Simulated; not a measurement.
**MgCrO4: field gradients at two levels of theory**

Cell: a refined structure from the COD, its atoms then relaxed with PBE in this cell.

Space group Cmcm (No. 63); a = 5.4970, b = 8.3680, c = 6.1470 Å.

```
site  Wyckoff  site symmetry       x       y       z
  Mg       4a          2/m..  0.0000  0.0000  0.0000
  Cr       4c            m2m  0.5000  0.8600  0.2500
  O5       8f            m..  0.5000  0.7482  0.0359
  O9       8g            ..m  0.2488  0.9758  0.2500
```

One atom of each set is listed; the run and its k-mesh use a cell of 12 atoms with edges of 5.01, 5.01, 6.15 Å.

First run. Level of theory: DFT, PBE, plane waves and PAW, scalar-relativistic, 420 eV cutoff, Γ-centred 5×5×4 k-points, Fermi–Dirac smearing 0.02 eV.

| site | V_zz (10²¹ V/m²) | η |
| --- | --- | --- |
| Mg | -0.57 | 0.84 |
| Cr | 0.95 | 0.61 |
| O5 | 2.16 | 0.88 |
| O9 | 4.68 | 0.05 |

Second run. The same atoms and settings, except that the functional is r2SCAN and the cutoff is 500 eV.

Question: Given the first result, estimate the second.

Answer: 

| site | V_zz | η | change of V_zz |
| --- | --- | --- | --- |
| Mg | -0.56 | 0.93 | +0.01 |
| Cr | 1.01 | 0.82 | +0.06 |
| O5 | 2.66 | 0.73 | +0.50 |
| O9 | 5.05 | 0.06 | +0.37 |

The largest change of V_zz is on O5, from 2.16 to 2.66. In per cent, |V_zz| changes by -3 on Mg, +6 on Cr, +8 to +23 on O (all sites that start above 0.5). Where |V_zz| stays above 0.1, η moves most on Cr, from 0.61 to 0.82.

For the first run: At this cell the principal stresses reach 6 GPa in size with PBE, which can matter for small gradients.
For the second run: The largest force is 0.5 eV/Å, so the atoms aren't at the calculated equilibrium and relaxing them would move these values.

Run times: of two timed runs behind this (inputs of 12 atoms), the shorter took 18 s of wall time and the longer 28 s, on one thread of Intel Xeon 6975P-C (Granite Rapids). Launch command: `dft run input.yaml --threads 1 --pin off --max-ram 2560MiB --backend cpu --events-out ev --progress --plain --runs-dir out`. The hosts were shared, so the times are rough. The program was a development build.
